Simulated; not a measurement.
input.yaml for CsCl

```yaml
crystal:
  lattice:
    - [0.0, 3.4579576674, 3.4579576674]
    - [3.4579576674, 0.0, 3.4579576674]
    - [3.4579576674, 3.4579576674, 0.0]
  atoms:
    - { symbol: Cs, position: [0.0, 0.0, 0.0] }
    - { symbol: Cl, position: [0.5, 0.5, 0.5] }
  symmetry: { detect: false }
basis:
  ecutwfc: 420
kpoints:
  mp_grid: { grid: [4, 4, 4] }
hamiltonian:
  xc: pbe
scf:
  occupations: { method: gaussian, width: 0.1 }
output:
  forces: true
  stress: true
  eigenvalues: true
```

Command:

```bash
dft run input.yaml --threads 1 --pin off --max-ram 1331MiB --backend cpu --events-out ev --progress --plain --runs-dir out
```

Output, shortened (HF is the Harris–Foulkes energy, dr2 the density residual in eV):

```text
Pseudopotential: Cs, paw, valence charge 9, recommended cutoff 420 eV (normal)
Pseudopotential: Cl, paw, valence charge 7, recommended cutoff 420 eV (normal)
Crystal: 2 atoms, lattice volume = 82.697 Å³
Basis set: ecut = 420 eV, 1639 PW (Γ), exchange–correlation on 72×72×72 points (8 copies of the dense FFT grid, shifted against one another)
Bands: 12, of which v1, the nominal top of the filled ones, is band 8 counted from 1 (7 counted from 0)
Symmetry: 1 space group operations
k-points: 36 of 64 (time reversal used)
Initial density: superposition of atomic densities, corrected by the library's trained network
SCF iter   1: HF=-6754.211738 eV  Δρ=1.78e-4  dr2=2.66e-5
SCF iter   2: HF=-6754.211822 eV  Δρ=9.11e-5  dr2=7.07e-6
SCF iter   3: HF=-6754.211857 eV  Δρ=6.12e-5  dr2=4.20e-6
SCF iter   4: HF=-6754.211856 eV  Δρ=1.54e-5  dr2=1.20e-7
SCF iter   5: F=-6754.211856 eV  HF=-6754.211856 eV  Δρ=5.97e-6  dr2=2.59e-8
SCF iter   6: F=-6754.211856 eV  HF=-6754.211856 eV  Δρ=5.13e-7  dr2=2.61e-10
SCF 1 converged in 6 iterations: F = -6754.211856 eV  dr2 = 2.61e-10
SCF converged after 6 iterations
Free energy (F): -6754.211856 eV
E sigma→0 (E₀):  -6754.211856 eV
Fermi energy:    3.944107 eV
--- Forces (eV/Å), atoms counted from 1 ---
  atom   1  Cs    -0.00000009     0.00000638    -0.00000218
  atom   2  Cl    -0.00000195    -0.00000132     0.00000032
--- Stress (GPa, compression-positive) ---
        1.008257       0.000001       0.000000
        0.000001       1.008259       0.000000
        0.000000       0.000000       1.008261
  P = ⅓ Tr σ = 1.0083 GPa (10.083 kbar)
```

The inputs are trials, many of them unsound on purpose. Their numbers show the effect of the settings and aren't properties of the material.

Timing: of two timed runs behind this (PBE single point; inputs of 2 atoms), the shorter needed 2.4 s of wall time and the longer 7 s, on one thread (processor not recorded). The program was a development build.
